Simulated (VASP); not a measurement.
MnPt:

```xyz
2
Lattice="2.8300 0.0000 0.0000 0.0000 2.8300 0.0000 0.0000 0.0000 3.6600" Properties=species:S:1:pos:R:3 pbc="T T T"
Pt    1.4150    1.4150    1.8300
Mn    0.0000    0.0000    0.0000
```

- Program: VASP 6.6.1
- Task: relaxation of cell and atoms
- Functional: RPBE
- Dispersion: D3
- Potentials or basis: VASP PAW PBE potentials, release 64 (Pt, Mn_pv)
- Cutoff: 600 eV
- k mesh: 9 × 9 × 7
- Occupations: fermi-dirac, width 0.05 eV
- Spin: collinear spin, ferromagnetic start
- Starting moments: [0.0, 4.0] μB

At the start: pressure 3.9 GPa; volume 14.66 Å³/atom.

Q: Where does the relaxation end?

A: Over 12 steps the energy falls by 23.6 meV/atom and the volume is 15.18 Å³/atom (+3.6 %); space group P4/mmm (No. 123, to 0.05 Å); moment 4.45 μB per cell.

Step by step:
```tsv
step	energy change (eV)	largest force (eV/Å)	pressure (GPa)	volume (Å³)
1	0.0000	0.0000	3.95	29.31
2	-0.0162	0.0000	-3.02	30.87
3	-0.0184	0.0000	-1.36	30.47
4	-0.0344	0.0000	-1.32	30.55
5	-0.0458	0.0000	-1.45	30.64
6	-0.0441	0.0000	2.31	29.90
7	-0.0472	0.0000	0.00	30.34
8	-0.0472	0.0000	0.10	30.33
9	-0.0472	0.0000	-0.16	30.37
10	-0.0472	0.0000	-0.21	30.38
11	-0.0473	0.0000	-0.18	30.37
12	-0.0473	0.0000	-0.06	30.36
```

Final structure:
```
Pt Mn
1.0
     2.95397    0.00000    0.00000
     0.00000    2.95397    0.00000
     0.00000    0.00000    3.47947
Pt Mn
1 1
Direct
  0.50000 0.50000 0.50000
  0.00000 0.00000 0.00000
```

Caveat: the PAW data sets were made with another functional, which shifts forces and pressure a little; pairwise dispersion overbinds metals, which lowers pressure and volume.

The RPBE+D3 cell relaxation behind this (2 atoms in its input) took 3.5 min of wall time on one MPI rank of Intel Xeon 6975P-C (Granite Rapids). Command: `mpirun -np 1 vasp_std > vasp.out`. The host was shared, so the time is rough.
